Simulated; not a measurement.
# LuCuTe2 under changes of volume

One of the cells (25.566 Å³/atom); the others are scaled copies at fixed shape and fractional positions:

```
Lu Te Cu
1.0
     4.21823    0.00000    0.00000
    -2.10912    3.65310    0.00000
     0.00000    0.00000    6.63650
Lu Te Cu
1 2 1
Direct
  0.00000 0.00000 0.00000
  0.66667 0.33333 0.72775
  0.33333 0.66667 0.27225
  0.00000 0.00000 0.50000
```

The cell comes from a database or a generator and needn't be the stable form of this composition.

| Quantity | Value |
| --- | --- |
| Program | unnamed code |
| Functional | PBE |
| Potentials or basis | built-in PAW |
| Cutoff | 420 eV (not typed: the program's choice for these potentials) |
| k mesh | 7 × 7 × 4 |
| Occupations | fermi-dirac, width 0.05 eV |
| Spin | no spin polarisation |

| volume (Å³/atom) | energy over the lowest point (meV/atom) | pressure (GPa) | gap on the mesh (eV) | largest force (eV/Å) |
| --- | --- | --- | --- | --- |
| 24.032 | 16.72 | 3.9 | 0.21 | 0.212 |
| 24.544 | 6.72 | 2.4 | 0.27 | 0.146 |
| 25.055 | 1.30 | 1.0 | 0.33 | 0.083 |
| 25.566 | 0.00 | -0.2 | 0.36 | 0.023 |
| 26.078 | 2.42 | -1.3 | 0.38 | 0.035 |
| 26.589 | ? | ? | ? | ? |
| 27.100 | 16.92 | -3.2 | 0.44 | 0.143 |

Q: What does the run at 26.589 Å³/atom give?

A: Energy over the lowest point 8.17 meV/atom; pressure -2.3 GPa; gap on the mesh 0.41 eV; largest force 0.090 eV/Å.

Worked out: A Birch-Murnaghan fit of order 3 (a polynomial in V^(-2/3)) to the other rows has its minimum at 25.48 Å³/atom with B0 = V·E''(V) = 59 GPa and B' = 4.2 at fixed shape and positions, which overstates the stiffness. It gives 8.16 meV/atom at 26.589 Å³/atom, against the run's 8.17, and -dE/dV = -2.3 GPa, against -2.3. A parabola through the other rows of the gap, of slope 1.14 eV per unit of ln V there, gives 0.42 eV, against the run's 0.41.

Energies are extrapolated to zero smearing.

Caveats: odd divisions of the mesh miss points on the zone boundary, where band edges often lie, so the gap on the mesh can be too wide; spin-orbit coupling is left out, which moves the levels of the heavy elements.

A mesh can miss the band edges.

Timing: 7 timed runs behind this (PBE single point; inputs of 4 atoms) took 4.6 to 5.8 s of wall time each (median 5.7 s), on 2 threads of Arm Neoverse V1. Launch command: `dft run input.yaml --threads 2 --pin off --max-ram 5120MiB --backend cpu --events-out ev --progress --plain --runs-dir out`. The hosts were shared, so the times are rough. The program was a development build.
